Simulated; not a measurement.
Crystal: TiSe2.

```xyz
3
Lattice="3.5360 0.0000 0.0000 -1.7680 3.0623 0.0000 0.0000 0.0000 6.0040" Properties=species:S:1:pos:R:3 pbc="T T T"
Se    1.7680    1.0208    4.4718
Se    0.0000    2.0415    1.5322
Ti    0.0000    0.0000    0.0000
```

Base run:

* Program: an electronic-structure code
* Functional: PBE0
* Potentials or basis: built-in PAW
* Cutoff: 420 eV (not typed: the program's choice for these potentials)
* k mesh: 5 × 5 × 3
* Occupations: fermi-dirac, width 0.05 eV
* Spin: no spin polarisation

Its results: band gap on the k mesh 0.58 eV, indirect (least direct gap 1.12 eV); pressure 0.6 GPa; largest force 0.361 eV/Å.

**Question.** The run is repeated on the same cell with these changes: functional from PBE0 to HSEsol. What comes out?

**Answer.** Band gap on the k mesh none (metal or under the smearing width); pressure -2.5 GPa; largest force 0.388 eV/Å.

Caveats: some runs use coarse meshes; the PAW data sets come from PBE, with cores solved anew for the run's functional, which leaves a small shift of forces and pressure; the thresholds are loose for stress; the k mesh misses the band edges, so the gap on the mesh is wider than the one along the path (some runs); this functional lacks dispersion, which binds the layers, so the pressure and a relaxed spacing across them are unreliable (some runs).

Wall times with 3 atoms in the input: PBE0 band structure, 10 min; HSEsol band structure, 12 min. They ran on 2 threads of Intel Xeon at 2.5 GHz (Skylake/Cascade Lake). Launch command: `dft run input.yaml --threads 2 --pin off --max-ram 5632MiB --backend cpu --events-out ev --progress --plain --runs-dir out`. This isn't a like-for-like benchmark. The hosts were shared, and the program was a development build.
